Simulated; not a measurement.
Write the native input for the program that does the following.

```yaml
Task: band structure
Functional: PBEsol
Potentials_or_basis: built-in PAW
Cutoff: "420 eV (not typed: the program's choice for these potentials)"
k_mesh: 9 × 9 × 2
Occupations: fermi-dirac, width 0.05 eV
Spin: no spin polarisation
Hubbard_terms: Mo d U = 4 eV
Path: "[[\"G\", \"M\", \"K\", \"G\", \"A\", \"L\", \"H\", \"A\"], [\"L\", \"M\"], [\"K\", \"H\"]]"
Points_for_each_segment_of_the_path: 14
Hubbard_projectors: ortho-atomic (the default)
Double_counting: fll (the default)
```

Slab: MoSeS, a slab with vacuum.

```
Mo Se S
1.0
     3.24981    0.00000    0.00000
    -1.62490    2.81442    0.00000
     0.00000    0.00000   22.18204
Mo Se S
2 2 2
Direct
  0.66667 0.33333 0.45028
  0.33333 0.66667 0.15159
  0.33333 0.66667 0.37457
  0.33333 0.66667 0.52594
  0.66667 0.33333 0.22068
  0.66667 0.33333 0.08254
```

These files were run (other wordings do the same):

input.yaml

```yaml
crystal:
  lattice:
    - [3.2498074647, 0.0, 0.0]
    - [-1.6249037323, 2.8144158218, 0.0]
    - [0.0, 0.0, 22.1820353282]
  atoms:
    - { symbol: Mo, position: [0.6666666667, 0.3333333333, 0.4502804] }
    - { symbol: Mo, position: [0.3333333333, 0.6666666667, 0.15159088] }
    - { symbol: Se, position: [0.3333333333, 0.6666666667, 0.3745676] }
    - { symbol: Se, position: [0.3333333333, 0.6666666667, 0.52593652] }
    - { symbol: S, position: [0.6666666667, 0.3333333333, 0.22068462] }
    - { symbol: S, position: [0.6666666667, 0.3333333333, 0.08254398] }
hamiltonian:
  xc: pbesol
  pseudopotentials: { kind: paw }
  hubbard: { sites: [{ species: Mo, l: d, u_eff: 4.0 }] }
kpoints:
  mp_grid: { grid: [9, 9, 2] }
  band_path:
    path:
      - [[0.0, 0.0, 0.0], [0.5, 0.0, 0.0], [0.3333333333, 0.3333333333, 0.0], [0.0, 0.0, 0.0], [0.0, 0.0, 0.5], [0.5, 0.0, 0.5], [0.3333333333, 0.3333333333, 0.5], [0.0, 0.0, 0.5]]
      - [[0.5, 0.0, 0.5], [0.5, 0.0, 0.0]]
      - [[0.3333333333, 0.3333333333, 0.0], [0.3333333333, 0.3333333333, 0.5]]
    npoints: 14
scf:
  occupations: { method: fermi_dirac, width: 0.05 }
  n_extra_bands: 15
output:
  forces: true
  stress: true
  eigenvalues: true
  fatbands: true
```

Potentials or basis: built-in PAW.

The run is started by

```sh
$ dft run input.yaml --threads 2 --pin off --max-ram 5632MiB --backend cpu --events-out ev --progress --plain --runs-dir out
```

It gave:

- Largest force: 0.187 eV/Å
- Band gap on the k mesh: 0.45 eV, direct
- Band gap along the path: 0.45 eV, direct

Caveat: the PAW data sets come from PBE, with cores solved anew for the run's functional, which leaves a small shift of forces and pressure.

Wall time 97 s on 2 threads of Arm Neoverse V2, on a shared host, peak memory 1.4 GiB.
